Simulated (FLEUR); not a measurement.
# Si (P6/mmm) in FLEUR: notebook, part 2 of 2

FLEUR MaX-R8.1 (later development tree). Earlier steps stand in the parts before.

### Step 3. Equation of state, r2SCAN, 13.79 Å³/atom (volume scaled by 0.94)

inp.xml reads:

```xml
<?xml version="1.0" encoding="UTF-8" standalone="no"?>
<fleurInput fleurInputVersion="0.39">
   <comment>
      Si                                                                                                  
   </comment>
   <calculationSetup>
      <cutoffs Kmax="4.64" Gmax="14.4" GmaxXC="14.4" numbands="0"/>
      <scfLoop itmax="80" minDistance="0.0001" maxIterBroyd="30" imix="Anderson" alpha="0.05" precondParam="0.0" spinf="2.0" sdNocoIR="T"/>
      <coreElectrons ctail="F" frcor="F" kcrel="0" coretail_lmax="0"/>
      <xcFunctional name="LibXC" relativisticCorrections="F">
         <LibXCName exchange="mgga_x_r2scan" correlation="mgga_c_r2scan"/>
         <AuxGGA exchange="117" correlation="130"/>
      </xcFunctional>
      <magnetism jspins="1"/>
      <soc l_soc="F" theta="0.0" phi="0.0" spav="F"/>
      <expertModes spex="0" secvar="F"/>
      <geometryOptimization l_f="F" forcealpha="1.0" forcemix="BFGS" epsdisp="0.00001" epsforce="0.00001"/>
      <ldaU l_linMix="F" mixParam="0.05" spinf="1.0"/>
   </calculationSetup>
   <cell>
      <bzIntegration valenceElectrons="12.0" mode="hist" fermiSmearingEnergy="0.00183747">
         <kPointListSelection listName="default-1"/>
         <!-- k-points included here -->
         <xi:include xmlns:xi="http://www.w3.org/2001/XInclude" href="kpts.xml"> </xi:include>
      </bzIntegration>
      <!-- symmetry operations included here -->
      <xi:include xmlns:xi="http://www.w3.org/2001/XInclude" href="sym.xml"> </xi:include>
      <bulkLattice scale="0.9795861087">
         <bravaisMatrix>
            <row-1>    4.9521082179493519     0.0000000000000000     0.0000000000000000</row-1>
            <row-2>   -2.4760541090691621     4.2886515190183623     0.0000000000000000</row-2>
            <row-3>    0.0000000000000000     0.0000000000000000     4.6607343233048963</row-3>
         </bravaisMatrix>
      </bulkLattice>
   </cell>
   <atomSpecies>
      <species name="Silicon (Si)" element="Si" atomicNumber="14">
         <mtSphere radius="2.11" gridPoints="715" logIncrement="0.016"/>
         <atomicCutoffs lmax="9" lnonsphr="9"/>
         <electronConfig flipSpins="F">
            <coreConfig>(1s1/2)</coreConfig>
            <valenceConfig>(2s1/2) (2p1/2) (2p3/2) (3s1/2) (3p1/2) (3p3/2)</valenceConfig>
            <stateOccupation state="(3p1/2)" spinUp="0.333333" spinDown="0.333333"/>
            <stateOccupation state="(3p3/2)" spinUp="0.666667" spinDown="0.666667"/>
         </electronConfig>
         <energyParameters s="3" p="3" d="3" f="4"/>
         <lo type="SCLO" l="0" n="2" eDeriv="0"/>
         <lo type="SCLO" l="1" n="2" eDeriv="0"/>
         <lo type="SCLO" l="2" n="3" eDeriv="2"/>
         <lo type="SCLO" l="3" n="4" eDeriv="2"/>
      </species>
   </atomSpecies>
   <atomGroups>
      <atomGroup species="Silicon (Si)">
         <relPos label="                   1">.0000000000 .0000000000 .0000000000</relPos>
         <force calculate="T" relaxXYZ="TTT"/>
      </atomGroup>
   </atomGroups>
   <output dos="F" band="F" slice="F">
      <checks vchk="F" cdinf="F"/>
      <bandDOS minEnergy="-.5*Htr" maxEnergy="0.5*Htr" sigma="0.015" storeEVData="T"/>
      <vacuumDOS vacdos="F" integ="F" star="F" nstars="0" locx1="0.0" locy1="0.0" locx2="0.0" locy2="0.0" nstm="0" tworkf="0.0"/>
      <unfoldingBand unfoldBand="F" supercellX="1" supercellY="1" supercellZ="1"/>
      <plotting iplot="0" polar="F">
         <plot TwoD="T" vec1="  1.0  0.0  0.0" vec2="  0.0  1.0  0.0" vec3="  0.0  0.0  1.0" zero="  0.0  0.0  0.0" file="plot"/>
      </plotting>
      <chargeDensitySlicing numkpt="0" minEigenval="0.0" maxEigenval="0.0" nnne="0" pallst="F"/>
      <specialOutput eonly="F"/>
      <moessbauerParams electricFieldGradient="T" isomerShift="T" coreHyperfine="T" valenceHyperfine="T"/>
      <magneticCircularDichroism mcd="F" energyLo="-10.0" energyUp="0.0"/>
   </output>
  <!-- We include the file relax.xml here to enable relaxations (see documentation) -->
  <xi:include xmlns:xi="http://www.w3.org/2001/XInclude" href="relax.xml"> <xi:fallback/> </xi:include>
</fleurInput>
```

Potentials or basis: all-electron, FLAPW.

Started as:

```bash
$ inpgen -f crystal.txt -profile fastHighL
$ # inp.xml edited to the form shown
$ fleur_MPI
```

What it wrote:

```text
Welcome to FLEUR        (www.flapw.de)
      MaX-Release 8.1          (www.max-centre.eu)
 func_ids         498         497         498         497
 MetaGGA potential functional detected - V_tau will be computed
 Auxiliary Potential for radial basis: exchange=         117  correlation=         130
The functional 'Re-regularized SCAN exchange by Furness et al' is an exchange functional, it belongs to the 'MGGA' family and is defined in the reference(s):
[1] J. W. Furness, A. D. Kaplan, J. Ning, J. P. Perdew, and J. Sun.,  J. Phys. Chem. Lett. 11, 8208-8215 (2020)
[2] J. W. Furness, A. D. Kaplan, J. Ning, J. P. Perdew, and J. Sun.,  J. Phys. Chem. Lett. 11, 9248-9248 (2020)
The functional 'Re-regularized SCAN correlation by Furness et al' is a correlation functional, it belongs to the 'MGGA' family and is defined in the reference(s):
[1] J. W. Furness, A. D. Kaplan, J. Ning, J. P. Perdew, and J. Sun.,  J. Phys. Chem. Lett. 11, 8208-8215 (2020)
[2] J. W. Furness, A. D. Kaplan, J. Ning, J. P. Perdew, and J. Sun.,  J. Phys. Chem. Lett. 11, 9248-9248 (2020)
 Using same functional for VXC and EXC

 ========== k-point set info ==========
 Selected k-point list: default-1
 k-point list type: mesh
 12 x 12 x 11
 Number of k points: 114

 ------------Calculation Setup---------------------------
 Number of MPI-tasks      :            1
 Number of PE/node        :            1
 Number of OMP-threads    :            1
 Most efficient MPI parallelization for:
           1           2           3           6          19          38          57         114
 Additional eigenvalue parallelization possible
 Number of basis functions:          202
 Approximate size of matrices (H+S) per k-point:         0.001 GB
 --------------------------------------------------------
The functional 'Hammer, Hansen, and Norskov' is an exchange functional, it belongs to the 'GGA' family and is defined in the reference(s):
[1] B. Hammer, L. B. Hansen, and J. K. Nørskov.,  Phys. Rev. B 59, 7413 (1999)
The functional 'Perdew, Burke & Ernzerhof' is a correlation functional, it belongs to the 'GGA' family and is defined in the reference(s):
[1] J. P. Perdew, K. Burke, and M. Ernzerhof.,  Phys. Rev. Lett. 77, 3865 (1996)
[2] J. P. Perdew, K. Burke, and M. Ernzerhof.,  Phys. Rev. Lett. 78, 1396 (1997)
 Using same functional for VXC and EXC
 Using auxiliary GGA potential for the first iteration of MetaGGA calculation.
 Reset of history
 Reset of history
 Iteration:     1   Distance:      13.64461860 me/bohr^3
The functional 'Hammer, Hansen, and Norskov' is an exchange functional, it belongs to the 'GGA' family and is defined in the reference(s):
[1] B. Hammer, L. B. Hansen, and J. K. Nørskov.,  Phys. Rev. B 59, 7413 (1999)
The functional 'Perdew, Burke & Ernzerhof' is a correlation functional, it belongs to the 'GGA' family and is defined in the reference(s):
[1] J. P. Perdew, K. Burke, and M. Ernzerhof.,  Phys. Rev. Lett. 77, 3865 (1996)
[2] J. P. Perdew, K. Burke, and M. Ernzerhof.,  Phys. Rev. Lett. 78, 1396 (1997)
 Using same functional for VXC and EXC
 Iteration:     2   Distance:      13.33161676 me/bohr^3
The functional 'Hammer, Hansen, and Norskov' is an exchange functional, it belongs to the 'GGA' family and is defined in the reference(s):
[1] B. Hammer, L. B. Hansen, and J. K. Nørskov.,  Phys. Rev. B 59, 7413 (1999)
The functional 'Perdew, Burke & Ernzerhof' is a correlation functional, it belongs to the 'GGA' family and is defined in the reference(s):
[1] J. P. Perdew, K. Burke, and M. Ernzerhof.,  Phys. Rev. Lett. 77, 3865 (1996)
[2] J. P. Perdew, K. Burke, and M. Ernzerhof.,  Phys. Rev. Lett. 78, 1396 (1997)
 Using same functional for VXC and EXC
 Iteration:     3   Distance:      12.62931333 me/bohr^3
The functional 'Hammer, Hansen, and Norskov' is an exchange functional, it belongs to the 'GGA' family and is defined in the reference(s):
[1] B. Hammer, L. B. Hansen, and J. K. Nørskov.,  Phys. Rev. B 59, 7413 (1999)
The functional 'Perdew, Burke & Ernzerhof' is a correlation functional, it belongs to the 'GGA' family and is defined in the reference(s):
[1] J. P. Perdew, K. Burke, and M. Ernzerhof.,  Phys. Rev. Lett. 77, 3865 (1996)
[2] J. P. Perdew, K. Burke, and M. Ernzerhof.,  Phys. Rev. Lett. 78, 1396 (1997)
 Using same functional for VXC and EXC
 Iteration:     4   Distance:       1.03367830 me/bohr^3
The functional 'Hammer, Hansen, and Norskov' is an exchange functional, it belongs to the 'GGA' family and is defined in the reference(s):
[1] B. Hammer, L. B. Hansen, and J. K. Nørskov.,  Phys. Rev. B 59, 7413 (1999)
The functional 'Perdew, Burke & Ernzerhof' is a correlation functional, it belongs to the 'GGA' family and is defined in the reference(s):
[1] J. P. Perdew, K. Burke, and M. Ernzerhof.,  Phys. Rev. Lett. 77, 3865 (1996)
[2] J. P. Perdew, K. Burke, and M. Ernzerhof.,  Phys. Rev. Lett. 78, 1396 (1997)
 Using same functional for VXC and EXC
 Iteration:     5   Distance:       0.56241969 me/bohr^3
The functional 'Hammer, Hansen, and Norskov' is an exchange functional, it belongs to the 'GGA' family and is defined in the reference(s):
[... 32 lines left out ...]
 Using same functional for VXC and EXC
 Iteration:    10   Distance:       0.00288807 me/bohr^3
The functional 'Hammer, Hansen, and Norskov' is an exchange functional, it belongs to the 'GGA' family and is defined in the reference(s):
[1] B. Hammer, L. B. Hansen, and J. K. Nørskov.,  Phys. Rev. B 59, 7413 (1999)
The functional 'Perdew, Burke & Ernzerhof' is a correlation functional, it belongs to the 'GGA' family and is defined in the reference(s):
[1] J. P. Perdew, K. Burke, and M. Ernzerhof.,  Phys. Rev. Lett. 77, 3865 (1996)
[2] J. P. Perdew, K. Burke, and M. Ernzerhof.,  Phys. Rev. Lett. 78, 1396 (1997)
 Using same functional for VXC and EXC
 Iteration:    11   Distance:       0.00059027 me/bohr^3
The functional 'Hammer, Hansen, and Norskov' is an exchange functional, it belongs to the 'GGA' family and is defined in the reference(s):
[1] B. Hammer, L. B. Hansen, and J. K. Nørskov.,  Phys. Rev. B 59, 7413 (1999)
The functional 'Perdew, Burke & Ernzerhof' is a correlation functional, it belongs to the 'GGA' family and is defined in the reference(s):
[1] J. P. Perdew, K. Burke, and M. Ernzerhof.,  Phys. Rev. Lett. 77, 3865 (1996)
[2] J. P. Perdew, K. Burke, and M. Ernzerhof.,  Phys. Rev. Lett. 78, 1396 (1997)
 Using same functional for VXC and EXC
 Iteration:    12   Distance:       0.00031306 me/bohr^3
The functional 'Hammer, Hansen, and Norskov' is an exchange functional, it belongs to the 'GGA' family and is defined in the reference(s):
[1] B. Hammer, L. B. Hansen, and J. K. Nørskov.,  Phys. Rev. B 59, 7413 (1999)
The functional 'Perdew, Burke & Ernzerhof' is a correlation functional, it belongs to the 'GGA' family and is defined in the reference(s):
[1] J. P. Perdew, K. Burke, and M. Ernzerhof.,  Phys. Rev. Lett. 77, 3865 (1996)
[2] J. P. Perdew, K. Burke, and M. Ernzerhof.,  Phys. Rev. Lett. 78, 1396 (1997)
 Using same functional for VXC and EXC
 Iteration:    13   Distance:       0.00001933 me/bohr^3

 ********************************************************************
 Run finished successfully
 Stop message:
   all done
 ********************************************************************
```

Wall time 17 s (1 thread of Arm Neoverse V2, shared host); peak memory 0.09 GiB.

What came out:

```
Free energy                                           : -7894.9045 eV
Band gap on the k mesh                                : none (metal or under the smearing width)
Valence electrons inside the program's atomic spheres : Si 10.06 (radii Si 2.11 bohr)
```

Caveat: the meta-GGA is that of a development version, with a GGA for the radial functions and cores and without core tails.

### Step 4. Equation of state, r2SCAN, 14.08 Å³/atom (volume scaled by 0.96)

inp.xml: that of step 3 with these lines changed.

```diff
@@ -27,3 +27,3 @@
       <xi:include xmlns:xi="http://www.w3.org/2001/XInclude" href="sym.xml"> </xi:include>
-      <bulkLattice scale="0.9795861087">
+      <bulkLattice scale="0.9864848297">
          <bravaisMatrix>
```

Started as:

```bash
$ inpgen -f crystal.txt -profile fastHighL
$ # inp.xml edited to the form shown
$ fleur_MPI
```

It took 17 s on 1 thread of Arm Neoverse V2, shared host; peak memory 0.09 GiB.

The run converged. Its results:

```yaml
Free_energy: -7894.9209 eV
Band_gap_on_the_k_mesh: none (metal or under the smearing width)
Valence_electrons_inside_the_program's_atomic_spheres: Si 10.04 (radii Si 2.11 bohr)
```

Caveat: the meta-GGA is that of a development version, with a GGA for the radial functions and cores and without core tails.

### Step 5. Equation of state, r2SCAN, 14.67 Å³/atom

inp.xml: that of step 4 with these lines changed.

```diff
@@ -27,3 +27,3 @@
       <xi:include xmlns:xi="http://www.w3.org/2001/XInclude" href="sym.xml"> </xi:include>
-      <bulkLattice scale="0.9864848297">
+      <bulkLattice scale="1.0000000000">
          <bravaisMatrix>
```

Started as:

```bash
$ inpgen -f crystal.txt -profile fastHighL
$ # inp.xml edited to the form shown
$ fleur_MPI
```

Wall time 18 s (1 thread of Arm Neoverse V2, shared host); peak memory 0.09 GiB.

The run converged. Its results:

```
Free energy                                           : -7894.9377 eV
Band gap on the k mesh                                : none (metal or under the smearing width)
Valence electrons inside the program's atomic spheres : Si 9.99 (radii Si 2.11 bohr)
```

Caveat: the meta-GGA is that of a development version, with a GGA for the radial functions and cores and without core tails.

### Step 6. Equation of state, r2SCAN, 15.25 Å³/atom (volume scaled by 1.04)

inp.xml: that of step 5 with these lines changed.

```diff
@@ -27,3 +27,3 @@
       <xi:include xmlns:xi="http://www.w3.org/2001/XInclude" href="sym.xml"> </xi:include>
-      <bulkLattice scale="1.0000000000">
+      <bulkLattice scale="1.0131594038">
          <bravaisMatrix>
```

Potentials or basis: all-electron, FLAPW.

Started as:

```bash
$ inpgen -f crystal.txt -profile fastHighL
$ # inp.xml edited to the form shown
$ fleur_MPI
```

Run time: 18 s. Hardware: 1 thread of Arm Neoverse V2, shared host; peak memory 0.09 GiB.

It converged, with:

```
Free energy                                           : -7894.9364 eV
Band gap on the k mesh                                : none (metal or under the smearing width)
Valence electrons inside the program's atomic spheres : Si 9.96 (radii Si 2.11 bohr)
```

Caveat: the meta-GGA is that of a development version, with a GGA for the radial functions and cores and without core tails.

### Step 7. Equation of state, r2SCAN, 15.55 Å³/atom (volume scaled by 1.06)

inp.xml: that of step 6 with these lines changed.

```diff
@@ -27,3 +27,3 @@
       <xi:include xmlns:xi="http://www.w3.org/2001/XInclude" href="sym.xml"> </xi:include>
-      <bulkLattice scale="1.0131594038">
+      <bulkLattice scale="1.0196128224">
          <bravaisMatrix>
```

Started as:

```bash
$ inpgen -f crystal.txt -profile fastHighL
$ # inp.xml edited to the form shown
$ fleur_MPI
```

It took 18 s on 1 thread of Arm Neoverse V2, shared host; peak memory 0.09 GiB.

It converged, with:

```
Free energy                                           : -7894.9302 eV
Band gap on the k mesh                                : none (metal or under the smearing width)
Valence electrons inside the program's atomic spheres : Si 9.94 (radii Si 2.11 bohr)
```

Caveat: the meta-GGA is that of a development version, with a GGA for the radial functions and cores and without core tails.

### Step 8. Equation of state, r2SCAN

This step only gathers the single runs of the series.

Results:

```
Equilibrium volume                        : 14.91 Å³/atom
Bulk modulus at fixed shape and positions : 113 GPa
```

Energy against volume, from the lowest point:
| volume (Å³/atom) | energy (meV/atom) |
| --- | --- |
| 13.788 | 33.19 |
| 14.081 | 16.73 |
| 14.668 | 0.00 |
| 15.255 | 1.21 |
| 15.548 | 7.44 |

Caveat: the meta-GGA is that of a development version, with a GGA for the radial functions and cores and without core tails; the cell was scaled at fixed shape and fractional positions, which overstates the stiffness of a crystal with free parameters, most of all of layers and chains.
